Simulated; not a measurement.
# ZrC: LDA, GGA and meta-GGA on one cell

Aim: hold the geometry of ZrC and change the functional (LDA, PBEsol, r²SCAN), with LAPW and PAW, to see how pressure and electronic structure move. Some runs scale the volume too.

Computed with an electronic-structure code (DFT, scalar-relativistic, functionals as named in each step, unless a step's input says otherwise).

**1. The starting structure**

It takes space group Fm-3m (No. 225, cubic). Conventional cell: a = 4.700 Å, b = 4.700 Å, c = 4.700 Å, α = 90.00°, β = 90.00°, γ = 90.00°. Zr (site symmetry m-3m) is surrounded by 6 C at 2.35 Å. Around C (site symmetry m-3m) lie 6 Zr at 2.35 Å.

Coordinates:

```cif
data_structure
_symmetry_space_group_name_H-M 'P 1'
_symmetry_Int_Tables_number 1
_cell_length_a 3.3237
_cell_length_b 3.3237
_cell_length_c 3.3237
_cell_angle_alpha 60.000
_cell_angle_beta 60.000
_cell_angle_gamma 60.000
_cell_volume 25.96
loop_
_atom_site_label
_atom_site_type_symbol
_atom_site_fract_x
_atom_site_fract_y
_atom_site_fract_z
_atom_site_occupancy
Zr1 Zr 0.50000 0.50000 0.50000 1
C1 C 0.00000 0.00000 0.00000 1
```

Atoms are numbered in the order of the input: Zr1, C2.

**2. LDA, LAPW**

input.yaml reads:

```yaml
crystal:
  lattice:
    - [0.0, 2.35021, 2.35021]
    - [2.35021, 0.0, 2.35021]
    - [2.35021, 2.35021, 0.0]
  atoms:
    - { symbol: Zr, position: [0.5, 0.5, 0.5] }
    - { symbol: C, position: [0.0, 0.0, 0.0] }
kpoints:
  mp_grid: { grid: [15, 15, 15] }
  band_path:
    path:
      - [0.0, 0.0, 0.0]
      - [0.5, 0.0, 0.5]
      - [0.625, 0.25, 0.625]
      - [0.375, 0.375, 0.75]
      - [0.0, 0.0, 0.0]
      - [0.5, 0.5, 0.5]
      - [0.5, 0.25, 0.75]
      - [0.5, 0.0, 0.5]
    npoints: 5
scf:
  occupations: { method: fermi_dirac, width: 0.05 }
hamiltonian:
  xc: lda
  pseudopotentials: { kind: all_electron, lapw: { basis_error: 0.00025 } }
output:
  forces: true
  stress: true
  eigenvalues: true
```

What it wrote, cut to the lines that bear on the results:

```text
LAPW: plane waves up to 8.841 Å⁻¹, error target 2.5e-4 eV per atom; small_component_spin mean_spin; C in spheres of 1.055 Å, 6 of its electrons in bands, Dirac shells []; Zr in spheres of 1.295 Å, 30 of its electrons in bands, Dirac shells []
[...]
Pseudopotentials: kind: all_electron
Pseudopotential: Zr, LAPW, valence charge 30, Koelling and Harmon's equation, gaussian nucleus
Pseudopotential: C, LAPW, valence charge 6, Koelling and Harmon's equation, gaussian nucleus
Functional definition: SPW92
[...]
Crystal: 2 atoms, lattice volume = 25.963 Å³
Basis set: ecut = 297.79850802223973 eV, 307 PW (Γ), exchange–correlation at level 2
Bands: 22, of which v1, the nominal top of the filled ones, is band 18 counted from 1 (17 counted from 0)
Symmetry: 48 space group operations
Space group: Fm-3m (ITA 225), of the structure as read, at distance tolerance 3.0e-5 Å
k-points: 120 of 3375
[...]
SCF iter   1: F=—  HF=-98853.577482 eV  |F-HF|=—  |Δ(HF+E_count)|=         —  Δρ=1.22e-1  dr2=5.54e0  ethr=1.54e-2  ⟨swp⟩=2.0  Hψ=17364  notcnv=0
[...]
the basis was enlarged: its passes take 228.0 KiB over the memory plan, 1 of 1 planned eigensolver slots
[...]
SCF iter  10: F=-98851.665144 eV  HF=-98851.665144 eV  |F-HF|=1.10e-8  |Δ(HF+E_count)|=   6.72e-8  Δρ=5.55e-6  dr2=9.95e-9  ethr=6.33e-10  ⟨swp⟩=2.0  Hψ=8175  notcnv=0
[...]
NSCF: frozen V_eff on 36 k-points
SCF converged after 10 iterations
Free energy (F): -98851.665144 eV
[...]
E sigma→0 (E₀):  -98851.663881 eV
Entropy (-TS):   -0.002527 eV (-1.264 meV/atom)
Fermi energy:    16.221923 eV
[...]
--- Forces (eV/Å), atoms counted from 1 ---
  atom   1  Zr     0.00000000     0.00000000     0.00000000
  atom   2  C     -0.00000000     0.00000000     0.00000000
[...]
--- Stress (GPa, compression-positive) ---
       -8.600602      -0.000000       0.000000
       -0.000000      -8.600602      -0.000000
        0.000000      -0.000000      -8.600602
  P = ⅓ Tr σ = -8.6006 GPa (-86.006 kbar)
--- Band table (eV; the first three rows and the last of 120) ---
  k-point 0: bands = ["-380.3821", "-293.9758", "-293.9758", "-293.9758", "-245.5502", "-151.7985", "-151.7985", "-151.7985", "-151.7846", "-151.7846", "-31.7071", "-9.4687", "-9.4687", "-9.4687", "5.0642", "17.1761", "17.1761", "17.1761", "17.2762", "17.2762", "17.2762", "19.0351"]
[...]
```

Run time: 13 s. Hardware: 1 thread, shared host.

In short: pressure -8.60 GPa; no gap.

**3. LDA, PAW**

Changes to input.yaml since step 2:

```diff
@@ -25,3 +25,3 @@
   xc: lda
-  pseudopotentials: { kind: all_electron, lapw: { basis_error: 0.00025 } }
+  pseudopotentials: { kind: paw }
 output:
@@ -30 +30,2 @@
   eigenvalues: true
+  efg: { contact_densities: true }
```

What it wrote, cut to the lines that bear on the results:

```text
Zr: output.efg is read without spin–orbit coupling, which moves field gradients at and beside such atoms by some per cent and up to a factor of two; PAW files take it under magnetization.noncollinear and magnetization.spin_orbit
[...]
Pseudopotentials: kind: paw
Pseudopotential: Zr, paw, valence charge 12, recommended cutoff 420 eV (normal)
Pseudopotential: C, paw, valence charge 4, recommended cutoff 420 eV (normal)
Functional definition: SPW92
[...]
Crystal: 2 atoms, lattice volume = 25.963 Å³
Basis set: ecut = 420 eV, 531 PW (Γ)
Bands: 12, of which v1, the nominal top of the filled ones, is band 8 counted from 1 (7 counted from 0)
Symmetry: 48 space group operations
Space group: Fm-3m (ITA 225), of the structure as read, at distance tolerance 3.0e-5 Å
k-points: 120 of 3375
[...]
Fermi energy:    14.565405 eV
[...]
--- Forces (eV/Å), atoms counted from 1 ---
  atom   1  Zr     0.00000000    -0.00000000    -0.00000000
  atom   2  C     -0.00000000     0.00000000    -0.00000000
[...]
--- Stress (GPa, compression-positive) ---
       -8.673012      -0.000000       0.000000
       -0.000000      -8.673012      -0.000000
        0.000000       0.000000      -8.673012
  P = ⅓ Tr σ = -8.6730 GPa (-86.730 kbar)
--- PAW observables at the nuclei: V_zz in 10²¹ V/m², potentials from the cell's mean, atoms counted from 1 ---
  atom   1  Zr V_zz =    -0.000000   η = 0.0000   by run symmetry: forbidden
            electrostatic potential = -5930.157067 V   contact ρ = 488374.158511 e/Å³
  atom   2  C  V_zz =    +0.000000   η = 0.0000   by run symmetry: forbidden
            electrostatic potential = -423.507749 V   contact ρ = 853.343236 e/Å³
--- Band table (eV; the first three rows and the last of 120) ---
  k-point 0: bands = ["-33.3726", "-11.1323", "-11.1323", "-11.1323", "3.4067", "15.5194", "15.5194", "15.5194", "15.6200", "15.6200", "15.6200", "17.3795"]
[...]
```

Wall time 2.3 s (1 thread, shared host).

This run gives: pressure -8.67 GPa; no gap.

**4. PBEsol, LAPW**

Changes to input.yaml since step 3:

```diff
@@ -24,4 +24,4 @@
 hamiltonian:
-  xc: lda
-  pseudopotentials: { kind: paw }
+  xc: pbesol
+  pseudopotentials: { kind: all_electron, lapw: { basis_error: 0.00025 } }
 output:
@@ -30,2 +30 @@
   eigenvalues: true
-  efg: { contact_densities: true }
```

What it wrote, cut to the lines that bear on the results:

```text
LAPW: plane waves up to 8.854 Å⁻¹, error target 2.5e-4 eV per atom; small_component_spin mean_spin; C in spheres of 1.052 Å, 6 of its electrons in bands, Dirac shells []; Zr in spheres of 1.298 Å, 30 of its electrons in bands, Dirac shells []
[...]
Pseudopotentials: kind: all_electron
Pseudopotential: Zr, LAPW, valence charge 30, Koelling and Harmon's equation, gaussian nucleus
Pseudopotential: C, LAPW, valence charge 6, Koelling and Harmon's equation, gaussian nucleus
Functional definition: PBEsol
[...]
Crystal: 2 atoms, lattice volume = 25.963 Å³
Basis set: ecut = 298.68634743365755 eV, 307 PW (Γ), exchange–correlation at level 2
Bands: 22, of which v1, the nominal top of the filled ones, is band 18 counted from 1 (17 counted from 0)
Symmetry: 48 space group operations
Space group: Fm-3m (ITA 225), of the structure as read, at distance tolerance 3.0e-5 Å
k-points: 120 of 3375
[...]
the basis was enlarged: its passes take 262.6 KiB over the memory plan, 1 of 1 planned eigensolver slots
[...]
SCF iter  10: F=-98906.388033 eV  HF=-98906.388033 eV  |F-HF|=4.25e-9  |Δ(HF+E_count)|=   6.39e-8  Δρ=4.24e-6  dr2=5.25e-9  ethr=5.80e-10  ⟨swp⟩=2.0  Hψ=8172  notcnv=0
[...]
NSCF: frozen V_eff on 36 k-points
SCF converged after 10 iterations
Free energy (F): -98906.388033 eV
[...]
E sigma→0 (E₀):  -98906.386759 eV
Entropy (-TS):   -0.002549 eV (-1.274 meV/atom)
Fermi energy:    16.381755 eV
[...]
--- Forces (eV/Å), atoms counted from 1 ---
  atom   1  Zr    -0.00000000    -0.00000000     0.00000000
  atom   2  C     -0.00000000     0.00000000     0.00000000
[...]
--- Stress (GPa, compression-positive) ---
       -4.527142      -0.000000       0.000000
       -0.000000      -4.527142      -0.000000
        0.000000      -0.000000      -4.527142
  P = ⅓ Tr σ = -4.5271 GPa (-45.271 kbar)
--- Band table (eV; the first three rows and the last of 120) ---
[... band rows left out ...]
[...]
```

Wall time 13 s (1 thread, shared host).

Read from it: pressure -4.53 GPa; no gap.

**5. PBEsol, PAW**

Changes to input.yaml since step 4:

```diff
@@ -25,3 +25,3 @@
   xc: pbesol
-  pseudopotentials: { kind: all_electron, lapw: { basis_error: 0.00025 } }
+  pseudopotentials: { kind: paw }
 output:
@@ -30 +30,2 @@
   eigenvalues: true
+  efg: { contact_densities: true }
```

What it wrote, cut to the lines that bear on the results:

```text
Zr: output.efg is read without spin–orbit coupling, which moves field gradients at and beside such atoms by some per cent and up to a factor of two; PAW files take it under magnetization.noncollinear and magnetization.spin_orbit
[...]
Pseudopotentials: kind: paw
Pseudopotential: Zr, paw, valence charge 12, recommended cutoff 420 eV (normal)
Pseudopotential: C, paw, valence charge 4, recommended cutoff 420 eV (normal)
Functional definition: PBEsol
[...]
Crystal: 2 atoms, lattice volume = 25.963 Å³
Basis set: ecut = 420 eV, 531 PW (Γ), exchange–correlation on 48×48×48 points (8 copies of the dense FFT grid, shifted against one another)
Bands: 12, of which v1, the nominal top of the filled ones, is band 8 counted from 1 (7 counted from 0)
Symmetry: 48 space group operations
Space group: Fm-3m (ITA 225), of the structure as read, at distance tolerance 3.0e-5 Å
k-points: 120 of 3375
[...]
Fermi energy:    14.728190 eV
[...]
--- Forces (eV/Å), atoms counted from 1 ---
  atom   1  Zr     0.00000000     0.00000000     0.00000000
  atom   2  C     -0.00000000     0.00000000     0.00000000
[...]
--- Stress (GPa, compression-positive) ---
       -4.584838      -0.000000       0.000000
       -0.000000      -4.584838      -0.000000
       -0.000000       0.000000      -4.584838
  P = ⅓ Tr σ = -4.5848 GPa (-45.848 kbar)
--- PAW observables at the nuclei: V_zz in 10²¹ V/m², potentials from the cell's mean, atoms counted from 1 ---
  atom   1  Zr V_zz =    +0.000000   η = 0.0000   by run symmetry: forbidden
            electrostatic potential = -5929.903091 V   contact ρ = 489712.088584 e/Å³
  atom   2  C  V_zz =    -0.000000   η = 0.0000   by run symmetry: forbidden
            electrostatic potential = -423.213720 V   contact ρ = 862.680050 e/Å³
--- Band table (eV; the first three rows and the last of 120) ---
  k-point 0: bands = ["-33.2322", "-10.9726", "-10.9726", "-10.9726", "3.4550", "15.6919", "15.6919", "15.6919", "15.7994", "15.7994", "15.7994", "17.5466"]
[...]
```

Run time: 2.5 s. Hardware: 1 thread, shared host.

Result: pressure -4.58 GPa; no gap.

**6. r²SCAN, LAPW**

Changes to input.yaml since step 5:

```diff
@@ -24,4 +24,4 @@
 hamiltonian:
-  xc: pbesol
-  pseudopotentials: { kind: paw }
+  xc: r2scan
+  pseudopotentials: { kind: all_electron, lapw: { basis_error: 0.00025 } }
 output:
@@ -30,2 +30 @@
   eigenvalues: true
-  efg: { contact_densities: true }
```

What it wrote, cut to the lines that bear on the results:

```text
LAPW: plane waves up to 8.854 Å⁻¹, error target 2.5e-4 eV per atom; small_component_spin mean_spin; C in spheres of 1.053 Å, 6 of its electrons in bands, Dirac shells []; Zr in spheres of 1.298 Å, 30 of its electrons in bands, Dirac shells []
[...]
Pseudopotentials: kind: all_electron
Pseudopotential: Zr, LAPW, valence charge 30, Koelling and Harmon's equation, gaussian nucleus
Pseudopotential: C, LAPW, valence charge 6, Koelling and Harmon's equation, gaussian nucleus
Functional definition: r2SCAN
[...]
Crystal: 2 atoms, lattice volume = 25.963 Å³
Basis set: ecut = 298.705519344069 eV, 307 PW (Γ), exchange–correlation at level 3
Bands: 22, of which v1, the nominal top of the filled ones, is band 18 counted from 1 (17 counted from 0)
Symmetry: 48 space group operations
Space group: Fm-3m (ITA 225), of the structure as read, at distance tolerance 3.0e-5 Å
k-points: 120 of 3375
[...]
the basis was enlarged: its passes take 1.7 MiB over the memory plan, 1 of 1 planned eigensolver slots
[...]
SCF iter   2: F=-98982.075811 eV  HF=-98982.075809 eV  |F-HF|=2.28e-6  |Δ(HF+E_count)|=   6.37e-6  Δρ=3.45e-5  dr2=2.54e-8  dr2_τ=3.83e-8  ethr=2.37e-10  ⟨swp⟩=3.0  Hψ=9262  notcnv=0
[...]
the run goes on from the SCF that solved its state again
NSCF: frozen V_eff on 36 k-points
SCF converged after 11 iterations
Free energy (F): -98982.075811 eV
[...]
E sigma→0 (E₀):  -98982.074612 eV
Entropy (-TS):   -0.002398 eV (-1.199 meV/atom)
Fermi energy:    16.555387 eV
[...]
--- Forces (eV/Å), atoms counted from 1 ---
  atom   1  Zr    -0.00000000     0.00000000    -0.00000000
  atom   2  C      0.00000000    -0.00000000    -0.00000000
[...]
--- Stress (GPa, compression-positive) ---
        1.674242       0.000000       0.000000
        0.000000       1.674242       0.000000
        0.000000       0.000000       1.674242
  P = ⅓ Tr σ = 1.6742 GPa (16.742 kbar)
--- Band table (eV; the first three rows and the last of 120) ---
[... band rows left out ...]
[...]
```

Wall time 26 s (1 thread, shared host).

Result: pressure 1.67 GPa; no gap.

**7. r²SCAN, PAW**

Changes to input.yaml since step 6:

```diff
@@ -25,3 +25,3 @@
   xc: r2scan
-  pseudopotentials: { kind: all_electron, lapw: { basis_error: 0.00025 } }
+  pseudopotentials: { kind: paw }
 output:
@@ -30 +30,2 @@
   eigenvalues: true
+  efg: { contact_densities: true }
```

What it wrote, cut to the lines that bear on the results:

```text
Zr: output.efg is read without spin–orbit coupling, which moves field gradients at and beside such atoms by some per cent and up to a factor of two; PAW files take it under magnetization.noncollinear and magnetization.spin_orbit
[...]
Pseudopotentials: kind: paw
Pseudopotential: Zr, paw, valence charge 12, recommended cutoff 500 eV (meta_gga)
Pseudopotential: C, paw, valence charge 4, recommended cutoff 500 eV (meta_gga)
Functional definition: r2SCAN
[...]
Crystal: 2 atoms, lattice volume = 25.963 Å³
Basis set: ecut = 500 eV, 645 PW (Γ), exchange–correlation on 100×100×100 points (64 copies of the dense FFT grid, shifted against one another)
Bands: 12, of which v1, the nominal top of the filled ones, is band 8 counted from 1 (7 counted from 0)
Symmetry: 48 space group operations
Space group: Fm-3m (ITA 225), of the structure as read, at distance tolerance 3.0e-5 Å
k-points: 120 of 3375
[...]
Fermi energy:    14.906810 eV
[...]
--- Forces (eV/Å), atoms counted from 1 ---
  atom   1  Zr     0.00000000     0.00000000     0.00000000
  atom   2  C     -0.00000000     0.00000000     0.00000000
[...]
--- Stress (GPa, compression-positive) ---
        1.629741       0.000000      -0.000000
       -0.000000       1.629741      -0.000000
       -0.000000       0.000000       1.629741
  P = ⅓ Tr σ = 1.6297 GPa (16.297 kbar)
--- PAW observables at the nuclei: V_zz in 10²¹ V/m², potentials from the cell's mean, atoms counted from 1 ---
  atom   1  Zr V_zz =    +0.000000   η = 0.0000   by run symmetry: forbidden
            electrostatic potential = -5929.270230 V   contact ρ = 490160.363111 e/Å³
  atom   2  C  V_zz =    -0.000000   η = 0.0000   by run symmetry: forbidden
            electrostatic potential = -423.623315 V   contact ρ = 867.385850 e/Å³
--- Band table (eV; the first three rows and the last of 120) ---
  k-point 0: bands = ["-34.9231", "-11.9231", "-11.9231", "-11.9231", "2.8639", "15.8226", "15.8226", "15.8226", "16.2150", "16.2150", "16.2150", "17.8601"]
[...]
```

It took 4.2 s on 1 thread, shared host.

In short: pressure 1.63 GPa; no gap.

**8. r²SCAN, LAPW, volume × 0.96**

input.yaml reads:

```yaml
crystal:
  lattice:
    - [0.0, 2.3184465117, 2.3184465117]
    - [2.3184465117, 0.0, 2.3184465117]
    - [2.3184465117, 2.3184465117, 0.0]
  atoms:
    - { symbol: Zr, position: [0.5, 0.5, 0.5] }
    - { symbol: C, position: [0.0, 0.0, 0.0] }
kpoints:
  mp_grid: { grid: [15, 15, 15] }
scf:
  occupations: { method: fermi_dirac, width: 0.05 }
hamiltonian:
  xc: r2scan
  pseudopotentials: { kind: all_electron, lapw: { basis_error: 0.00025 } }
output:
  forces: true
  stress: true
  eigenvalues: true
```

What it wrote, cut to the lines that bear on the results:

```text
LAPW: plane waves up to 8.967 Å⁻¹, error target 2.5e-4 eV per atom; small_component_spin mean_spin; C in spheres of 1.038 Å, 6 of its electrons in bands, Dirac shells []; Zr in spheres of 1.280 Å, 30 of its electrons in bands, Dirac shells []
[...]
Pseudopotentials: kind: all_electron
Pseudopotential: Zr, LAPW, valence charge 30, Koelling and Harmon's equation, gaussian nucleus
Pseudopotential: C, LAPW, valence charge 6, Koelling and Harmon's equation, gaussian nucleus
Functional definition: r2SCAN
[...]
Crystal: 2 atoms, lattice volume = 24.924 Å³
Basis set: ecut = 306.34819283864147 eV, 307 PW (Γ), exchange–correlation at level 3
Bands: 22, of which v1, the nominal top of the filled ones, is band 18 counted from 1 (17 counted from 0)
Symmetry: 48 space group operations
Space group: Fm-3m (ITA 225), of the structure as read, at distance tolerance 2.9e-5 Å
k-points: 120 of 3375
[...]
the basis was enlarged: its passes take 1.7 MiB over the memory plan, 1 of 1 planned eigensolver slots
[...]
SCF iter   2: F=-98982.032214 eV  HF=-98982.032212 eV  |F-HF|=2.32e-6  |Δ(HF+E_count)|=   6.45e-6  Δρ=3.63e-5  dr2=2.47e-8  dr2_τ=4.25e-8  ethr=2.55e-10  ⟨swp⟩=3.0  Hψ=9183  notcnv=0
[...]
the run goes on from the SCF that solved its state again
SCF converged after 11 iterations
Free energy (F): -98982.032214 eV
[...]
E sigma→0 (E₀):  -98982.031094 eV
Entropy (-TS):   -0.002240 eV (-1.120 meV/atom)
Fermi energy:    17.323067 eV
[...]
--- Forces (eV/Å), atoms counted from 1 ---
  atom   1  Zr    -0.00000000     0.00000000     0.00000000
  atom   2  C     -0.00000000    -0.00000000    -0.00000000
[...]
--- Stress (GPa, compression-positive) ---
       12.125542       0.000000       0.000000
        0.000000      12.125542       0.000000
        0.000000       0.000000      12.125542
  P = ⅓ Tr σ = 12.1255 GPa (121.255 kbar)
--- Band table (eV; the first three rows and the last of 120) ---
[... band rows left out ...]
[...]
```

Run time: 24 s. Hardware: 1 thread, shared host.

This run gives: pressure 12.13 GPa; no gap.

**9. r²SCAN, PAW, volume × 0.96**

Changes to input.yaml since step 8:

```diff
@@ -14,3 +14,3 @@
   xc: r2scan
-  pseudopotentials: { kind: all_electron, lapw: { basis_error: 0.00025 } }
+  pseudopotentials: { kind: paw }
 output:
@@ -19 +19,2 @@
   eigenvalues: true
+  efg: { contact_densities: true }
```

What it wrote, cut to the lines that bear on the results:

```text
Zr: output.efg is read without spin–orbit coupling, which moves field gradients at and beside such atoms by some per cent and up to a factor of two; PAW files take it under magnetization.noncollinear and magnetization.spin_orbit
[...]
Pseudopotentials: kind: paw
Pseudopotential: Zr, paw, valence charge 12, recommended cutoff 500 eV (meta_gga)
Pseudopotential: C, paw, valence charge 4, recommended cutoff 500 eV (meta_gga)
Functional definition: r2SCAN
[...]
Crystal: 2 atoms, lattice volume = 24.924 Å³
Basis set: ecut = 500 eV, 609 PW (Γ), exchange–correlation on 96×96×96 points (64 copies of the dense FFT grid, shifted against one another)
Bands: 12, of which v1, the nominal top of the filled ones, is band 8 counted from 1 (7 counted from 0)
Symmetry: 48 space group operations
Space group: Fm-3m (ITA 225), of the structure as read, at distance tolerance 2.9e-5 Å
k-points: 120 of 3375
[...]
Fermi energy:    15.605882 eV
[...]
--- Forces (eV/Å), atoms counted from 1 ---
  atom   1  Zr     0.00000000     0.00000000     0.00000000
  atom   2  C     -0.00000000     0.00000000     0.00000000
[...]
--- Stress (GPa, compression-positive) ---
       12.081724       0.000000      -0.000000
       -0.000000      12.081724      -0.000000
       -0.000000      -0.000000      12.081724
  P = ⅓ Tr σ = 12.0817 GPa (120.817 kbar)
--- PAW observables at the nuclei: V_zz in 10²¹ V/m², potentials from the cell's mean, atoms counted from 1 ---
  atom   1  Zr V_zz =    -0.000000   η = 0.0000   by run symmetry: forbidden
            electrostatic potential = -5930.363067 V   contact ρ = 490161.213811 e/Å³
  atom   2  C  V_zz =    -0.000000   η = 0.0000   by run symmetry: forbidden
            electrostatic potential = -424.549521 V   contact ρ = 867.476005 e/Å³
--- Band table (eV; the first three rows and the last of 120) ---
  k-point 0: bands = ["-34.0609", "-11.0317", "-11.0317", "-11.0317", "3.4181", "16.5285", "16.5285", "16.5285", "16.9294", "16.9294", "16.9294", "18.6819"]
[...]
```

Run time: 3.6 s. Hardware: 1 thread, shared host.

This run gives: pressure 12.08 GPa; no gap.

**10. Functionals side by side**

| run | pressure (GPa) | SCF cycles, all passes |
| --- | --- | --- |
| LDA, LAPW | -8.60 | 10 |
| LDA, PAW | -8.67 | 6 |
| PBEsol, LAPW | -4.53 | 10 |
| PBEsol, PAW | -4.58 | 6 |
| r²SCAN, LAPW | 1.67 | 11 |
| r²SCAN, PAW | 1.63 | 7 |
| r²SCAN, LAPW, volume × 0.96 | 12.13 | 11 |
| r²SCAN, PAW, volume × 0.96 | 12.08 | 8 |

**11. Results**

| quantity | value |
| --- | --- |
| pressure, LDA (LAPW) | -8.60 GPa |
| pressure, PBEsol (LAPW) | -4.53 GPa |
| pressure, r²SCAN (LAPW) | 1.67 GPa |
| pressure, r²SCAN, LAPW, volume × 0.96 | 12.13 GPa |

In words: At the same cell the pressure rises in the order LDA (-8.6 GPa) < PBEsol (-4.5 GPa) < r²SCAN (1.7 GPa) (LAPW): the lower it is, the smaller the cell that the functional wants. A straight line through the two r²SCAN volumes puts zero pressure near 13.06 Å³/atom. Over the pairs set side by side here (LDA, PBEsol, r²SCAN, r²SCAN), PAW stays within 0.07 GPa of LAPW.

Hardware for the timed runs behind this: one thread of Arm Neoverse V1 (where recorded). Some machines were shared with other jobs. The program was a development build.
